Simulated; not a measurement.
# LuAu: equation of state

One table from this session's results is given with a row withheld; the runs are named, their logs left out.

Computed with an electronic-structure code (DFT PBE, scalar-relativistic, unless a step's input says otherwise).

### The structure to begin with

Symmetry: Pm-3m, No. 221, cubic system. The conventional cell has a = 3.497 Å, b = 3.497 Å, c = 3.497 Å, α = 90.00°, β = 90.00°, γ = 90.00°. Around Lu (site symmetry m-3m) lie 8 Au at 3.03 Å. Au (site symmetry m-3m) has 8 Lu at 3.03 Å as nearest neighbours.

Structure file:

```
Lu Au
1.0
     3.49665    0.00000    0.00000
     0.00000    3.49665    0.00000
     0.00000    0.00000    3.49665
Lu Au
1 1
Cartesian
  1.7483 1.7483 1.7483
  0.0000 0.0000 0.0000
```

The cell is one relaxed in the Materials Project, used as it stands.

Atoms are numbered in the order of the input: Lu1, Au2.

Set-up of the first run:

Input file input.yaml:

```yaml
crystal:
  lattice:
    - [3.4258754287, 0.0, 0.0]
    - [0.0, 3.4258754287, 0.0]
    - [0.0, 0.0, 3.4258754287]
  atoms:
    - { symbol: Lu, position: [0.5, 0.5, 0.5] }
    - { symbol: Au, position: [0.0, 0.0, 0.0] }
kpoints:
  mp_grid: { grid: [12, 12, 12] }
scf:
  occupations: { method: fermi_dirac, width: 0.05 }
hamiltonian:
  xc: pbe
  pseudopotentials: { kind: all_electron, lapw: { basis_error: 0.0005 } }
output:
  forces: true
  stress: true
  eigenvalues: true
```

Steps of the session up to this table: Volume × 0.9405, LAPW; Volume × 0.9405, PAW; Volume × 0.9405, crystal datasets; Volume × 0.98, LAPW; Volume × 0.98, PAW; Volume × 1.02, LAPW; Volume × 1.02, PAW; Volume × 1.06, LAPW; Volume × 1.06, PAW; Volume × 1.06, crystal datasets.

One of the session's tables, all rows but one given; the rest of the session is left out.

It belongs to the step «Fits». 

| method | volume (Å³/atom) | pressure (GPa) |
| --- | --- | --- |
| LAPW | 20.104 | 10.92 |
| LAPW | 20.948 | ? |
| LAPW | 21.376 | 3.17 |
| LAPW | 21.803 | 1.08 |
| LAPW | 22.659 | -2.45 |
| PAW | 20.104 | 10.92 |
| PAW | 20.948 | 5.49 |
| PAW | 21.376 | 3.16 |
| PAW | 21.803 | 1.08 |
| PAW | 22.659 | -2.45 |
| crystal datasets | 20.104 | 10.92 |
| crystal datasets | 21.376 | 3.17 |
| crystal datasets | 22.659 | -2.45 |

Q: Estimate the row for LAPW, 20.948 from the others.

The run gave: pressure (GPa): 5.50. In the column «pressure (GPa)» it lies between PAW, 20.948 (5.49) and LAPW, 20.104 (10.92).

Limits of these values: Warnings in the runs' records: gradients without spin orbit, crystal datasets made.

Cost: 13 timed runs behind this (inputs of 2 atoms) took 7 to 70 s of wall time each (median 21 s), on one thread (processor not recorded). The program was a development build.
